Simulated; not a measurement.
Rb₂PtC₂, settings compared

Launch command:

```bash
dft run input.yaml --threads 1 --pin off --max-ram 2560MiB --backend cpu --events-out ev --progress --plain --runs-dir out
```

Input:

```yaml
crystal:
  lattice:
    - [5.40379346, 0.0, 0.0]
    - [-2.70189673, 4.67982524, 0.0]
    - [0.0, 0.0, 5.25855292]
  atoms:
    - { symbol: C, position: [0.0, 0.0, 0.3794] }
    - { symbol: C, position: [0.0, 0.0, 0.6206] }
    - { symbol: Pt, position: [0.0, 0.0, 0.0] }
    - { symbol: Rb, position: [0.3333, 0.6667, 0.2758] }
    - { symbol: Rb, position: [0.6667, 0.3333, 0.7242] }
  symmetry: { tolerance: 0.0003 }
kpoints:
  mp_grid: { grid: [4, 4, 4], shift: [0, 0, 0] }
magnetization:
  spin_polarized: false
scf:
  occupations: { method: fermi_dirac }
hamiltonian:
  pseudopotentials: { kind: paw }
  xc: lda
basis:
  ecutwfc: 420
output:
  forces: true
  stress: true
  eigenvalues: true
```

Origin of the cell: a database entry, scaled a little.

The smearing width isn't typed, so it takes its default of 0.1 eV.

Output of this run (shortened):

```
SCF iter   1: F=—  HF=-19072.438585 eV  Δρ=5.14e-3  dr2=4.20e-2
SCF iter   2: F=—  HF=-19072.429494 eV  Δρ=2.51e-3  dr2=6.53e-3
SCF iter   3: F=—  HF=-19072.428004 eV  Δρ=8.49e-4  dr2=1.31e-3
SCF iter   4: F=—  HF=-19072.427806 eV  Δρ=3.44e-4  dr2=2.17e-4
SCF iter   5: F=—  HF=-19072.427780 eV  Δρ=9.61e-5  dr2=1.75e-5
SCF iter   6: F=—  HF=-19072.427781 eV  Δρ=2.00e-5  dr2=8.54e-7
SCF iter   7: F=-19072.427781 eV  HF=-19072.427781 eV  Δρ=4.77e-6  dr2=4.03e-8
SCF 1 converged in 7 iterations: F = -19072.427781 eV  dr2 = 4.03e-8
SCF converged after 7 iterations
Free energy (F): -19072.427781 eV
Harris-Foulkes:  -19072.427781 eV  (|F-HF|=2.55e-8)
Internal energy: -19072.426053 eV  (E = F + TS)
E sigma→0 (E₀):  -19072.426917 eV
Entropy (-TS):   -0.001728 eV (-0.346 meV/atom)
Fermi energy:    6.263531 eV
--- Per-component energies (eV) ---
  E_band       = -570.426292
  E_kinetic    = 1199.144874
  E_local      = -4649.404848  (includes V_loc(G=0)·N_el)
  E_nonlocal   = 619.033618
  E_hartree    = 1671.093178
  E_xc         = -611.566694
  E_vxc        = -691.000570  (∫ρ·V_xc dr)
  E_paw        = -14408.266516  (= ΣΔE_a)
  E_vpaw       = -390.394587  (= ΣTr[D̂ρ^β])
  E_aug_tail   = 0.000201  (compensation charges beyond the density's cutoff)
  E_ewald      = -2893.591918
  E_core_change = 1.132053  (= ΣΔE_core)
  E_smearing   = -0.001728  (= −TS)
  Σ components = -19072.427781   (vs F -19072.427781, Δ=0.00e0)
--- Forces (eV/Å), atoms counted from 1 ---
  atom   1  C      0.000000     0.000000    -0.436140
  atom   2  C     -0.000000    -0.000000     0.436140
  atom   3  Pt     0.000000     0.000000     0.000000
  atom   4  Rb     0.000000     0.000000    -0.054318
  atom   5  Rb     0.000000    -0.000000     0.054318
  max |Σ_I F_I| component: 5.55e-17 eV/Å
--- Stress (GPa, compression-positive) ---
       -2.209518       0.000000       0.000000
        0.000000      -2.209518       0.000000
        0.000000       0.000000      -5.377392
  P = ⅓ Tr σ = -3.2655 GPa (-32.655 kbar)
```

The same input was run again with these changes:

1. `hamiltonian.xc` lda → pbe
2. `crystal.symmetry` { tolerance: 0.0003 } → { detect: false }; `hamiltonian.xc` lda → r2scan; `scf.lower_state_search` default → light
3. `scf.occupations.width` default → 0.2; `basis.ecutwfc` 420 → "33.1 Ry"
4. `scf.eigensolver.kind` default → davidson; `basis.precision` default → f64; `scf.convergence.dr2_threshold` default → 1.0e-09

| run | end | SCF iterations | P (GPa) | max force component (eV/Å) | moment (μB) | ΔE(σ→0) (meV/atom) |
| --- | --- | --- | --- | --- | --- | --- |
| base | converged | 7 | -3.27 | 0.436 | – | 0 |
| 1 | converged | 6 | 0.34 | 0.370 | – | – |
| 2 | converged | 8 | -0.90 | 0.071 | – | – |
| 3 | converged | 7 | -3.27 | 0.517 | – | 0.94 |
| 4 | converged | 9 | -3.27 | 0.436 | – | 0.00 |

Energies are compared only where functional, datasets, charge and starting cell are the same.

Caveats of the base run: no spin-orbit coupling, though heavy elements are present.

Run 2: the cutoff lies below the datasets' advice.
Run 3: the k mesh is coarse if the cell is a metal; wide smearing.

Time of the base run: 3.2 s on 1 thread of Arm Neoverse V1, on a shared host, peak memory 0.35 GiB, from the program's own first density.
